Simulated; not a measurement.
**How Fe$_{2}$O$_{3}$ converges under different mixers and occupations**

The cell (10 atoms) is Fe$_{2}$O$_{3}$ as a measured crystal structure (space group C2/c). Sizeable forces remain on the atoms, so the positions aren't those of the computed minimum. The computed pressure is over 10 GPa in size, so the cell is far from the computed equilibrium volume (the chosen U may not suit it). Source: COD entry 2108027; the sample's temperature and pressure aren't taken into account, and it need not be the stable phase.

```
CELL_PARAMETERS angstrom
4.36156 -2.51777 0.00000
4.36156 2.51777 0.00000
-2.90626 0.00000 4.58386
ATOMIC_POSITIONS crystal
Fe 0.35527 0.85527 0.56581
Fe 0.14473 0.64473 0.93419
Fe 0.64473 0.14473 0.43419
Fe 0.85527 0.35527 0.06581
O 0.55900 0.44100 0.25000
O 0.44100 0.55900 0.75000
O 0.94500 0.75700 0.25200
O 0.24300 0.05500 0.24800
O 0.05500 0.24300 0.74800
O 0.75700 0.94500 0.75200
```

Numbers behind element symbols give the atom's place in this list.

Method: DFT, PBE+U, PAW, plane waves, scalar-relativistic.

```
Hubbard term (Dudarev form) : U − J = 7 eV on Fe d, on Löwdin-orthonormalised all-electron atomic orbitals
Plane-wave cutoff           : 420 eV
k-point mesh                : 5×5×4 (Γ-centred)
Occupations                 : Fermi–Dirac smearing, 0.03 eV
Spin                        : collinear, starting moments Fe1 4.00, Fe2 4.00, Fe3 4.00, Fe4 4.00 μB
```

Site moments are integrals over atomic spheres and don't add up to the total.

The starting density is a sum of atomic densities. β is the mixing step of the charge; the magnetisation has a step of its own, which the program sets unless it is named.

A static U favours moments and orbital order; the result depends on U and need not be the measured state. Only one magnetic start was run, with no search, so the state need not be the lowest.

The run was started with:
```sh
dft run input.yaml --threads 2 --pin off --max-ram 5120MiB --backend cpu --events-out ev --progress --plain --runs-dir out
```

Machine: 2 threads of Intel(R) Xeon(R) Platinum 8488C (Sapphire Rapids), on a shared host.

Each row changes the named settings. The search for lower states is off throughout, and rows that name a mixer don't switch to direct minimisation unless they say so. “A, then B” is a new run with the settings A changed by B. Counts include iterations that the program adds to test a close or to solve more bands, and some failed runs stop two short of their limit.

```csv
settings,iteration limit,outcome,wall time (s),result against the default run
default SCF settings,default,converged in 11 iterations,14,reference
"Anderson, β 0.5, history 8, no preconditioner",100,converged in 13 iterations,16,the same free energy
"Anderson, β 0.02, history 8, no preconditioner",100,converged in 32 iterations,26,the same free energy
density-residual threshold 1e-2 eV,default,converged in 6 iterations,9.7,"a free energy 0.1 meV/atom higher, forces change by up to 0.005 eV/Å"
0 bands beyond the filled ones,100,input refused,0.07,inconsistent input (scf.n_extra_bands): n_bands = 50 cannot host the net starting moment ∣Σ_I m_I∣ = 16.0000 μB: [...]
"0 bands beyond the filled ones, then 12 bands beyond the filled ones",100,converged in 11 iterations,13,the same free energy
"cold smearing, width 0.3 eV",100,converged in 13 iterations,14,"free energy unchanged, zero-width estimate unchanged, the program narrowed the width to 0.26 eV on its way"
"linear mixing, β 0.05, no preconditioner",100,not converged after 100 iterations,53,slow
"linear mixing, β 0.05, no preconditioner, then iteration limit raised to 200",200,not converged after 200 iterations,110,slow
"linear mixing, β 0.05, no preconditioner, then β raised to 0.5",100,not converged after 100 iterations,120,stalls
"linear mixing, β 0.05, no preconditioner, then mixing history raised to 8",100,converged in 21 iterations,22,the same free energy
"linear mixing, β 0.05, no preconditioner, then Kerker preconditioner added",100,not converged after 100 iterations,51,slow
iteration limit 8,8,not converged after 8 iterations,9.2,cut off early
"iteration limit 8, then iteration limit raised to 200",200,converged in 11 iterations,13,the same free energy
"cold smearing, width 0.15 eV",100,converged in 13 iterations,17,"free energy unchanged, zero-width estimate unchanged"
fixed occupations,100,input refused,0.08,"inconsistent input (scf.occupations.method, magnetization): a σ = 0 step fill (method: fixed, or a smearing width below the step floor) with no hard lock on the total moment puts the same N_el/2 bands in each spin channel, [...]"
```

With the default settings (MSR1 mixing, preconditioner Resta) the run converges, ferromagnetic, site moments Fe1 3.98, Fe2 3.98, Fe3 3.98, Fe4 3.98, O5 0.33, O6 0.33, O7 0.34, O8 0.34, O9 0.34, O10 0.34 μB, total 20.00 μB per cell, a gap of 1.89 eV on the k-mesh. At the default threshold and band count the same state takes 11 iterations at best (“default SCF settings”) and 32 at worst (“Anderson, β 0.02, history 8, no preconditioner”). 7 of 16 runs gave no result.
